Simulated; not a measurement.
MoN2:

```xyz
6
Lattice="5.3647 -1.8690 0.0000 5.3647 1.8690 0.0000 -1.5858 0.0000 3.8732" Properties=species:S:1:pos:R:3 pbc="T T T"
Mo    6.1302    0.0000    1.1923
Mo    3.0134    0.0000    2.6809
N     4.9368    0.0000    3.2725
N     4.2068    0.0000    0.6007
N     8.0594    0.0000    2.1556
N     1.0842    0.0000    1.7177
```

The cell comes from a database or a generator and needn't be the stable form of this composition.

```yaml
Program: an electronic-structure code
Task: relaxation of cell and atoms
Functional: LDA
Potentials_or_basis: built-in PAW
Cutoff: "420 eV (not typed: the program's choice for these potentials)"
k_mesh: 8 × 8 × 7
Occupations: fermi-dirac, width 0.05 eV
Spin: no spin polarisation
```

At the start: volume 12.95 Å³/atom.

Problem. How do energy, volume and symmetry change on relaxing?

Solution. It ends after 25 steps and the volume is 11.31 Å³/atom (-12.6 %); space group C2/m (No. 12, to 0.05 Å).

Step by step:
| step | energy change (eV) | largest force (eV/Å) | volume (Å³) |
| --- | --- | --- | --- |
| 1 | 0.0000 | 0.7254 | 77.67 |
| 2 | -0.2605 | 0.6650 | 71.52 |
| 3 | -0.2755 | 0.3302 | 71.85 |
| 4 | -0.2906 | 0.2220 | 72.08 |
| 5 | -0.3110 | 0.3563 | 71.93 |
| 6 | -0.3226 | 0.0917 | 71.97 |
| 7 | -0.3261 | 0.1141 | 72.08 |
| 8 | -0.3346 | 0.0953 | 72.10 |
| 9 | -0.3506 | 0.1255 | 72.08 |
| 10 | -0.3828 | 0.4263 | 71.37 |
| 11 | -0.4307 | 0.2584 | 70.11 |
| 12 | -0.4606 | 0.4257 | 69.20 |
| 13 | -0.5050 | 0.3284 | 68.56 |
| 14 | -0.5284 | 0.2270 | 67.91 |
| 15 | -0.5300 | 0.1180 | 67.79 |
| 16 | -0.5348 | 0.0178 | 68.01 |
| 17 | -0.5346 | 0.0132 | 68.08 |
| 18 | -0.5346 | 0.0064 | 68.08 |
| 19 | -0.5449 | 0.0101 | 68.08 |
| 20 | -0.5485 | 0.0173 | 67.91 |
| 21 | -0.5488 | 0.0075 | 67.89 |
| 22 | -0.5488 | 0.0048 | 67.90 |
| 23 | -0.5483 | 0.0049 | 67.90 |
| 24 | -0.5484 | 0.0016 | 67.88 |
| 25 | -0.5483 | 0.0016 | 67.88 |

Final structure:
```
CELL_PARAMETERS angstrom
5.30222 -1.74542 0.68345
5.30222 1.74542 0.68345
-1.07386 0.00000 3.52901
ATOMIC_POSITIONS crystal
Mo 0.62732 0.62732 0.31210
Mo 0.37268 0.37268 0.68790
N 0.55982 0.55982 0.77617
N 0.44018 0.44018 0.22383
N 0.80345 0.80345 0.71301
N 0.19655 0.19655 0.28699
```

Caveat: the plane-wave basis is chosen anew once the cell has moved, so the energies of steps on either side of that aren't comparable; the pressure holds a Pulay correction of +0.7 GPa for the finite cutoff; the PAW data sets come from PBE, with cores solved anew for the run's functional, which leaves a small shift of forces and pressure.

The LDA cell relaxation behind this (6 atoms in its input) took 1.7 min of wall time on 2 threads of AMD EPYC 9R45 (Zen 5), with a peak memory of 0.55 GiB. Launch command: `dft run input.yaml --threads 2 --pin off --max-ram 5632MiB --backend cpu --events-out ev --progress --plain --runs-dir out`. The host was shared, so the time is rough. The program was a development build.
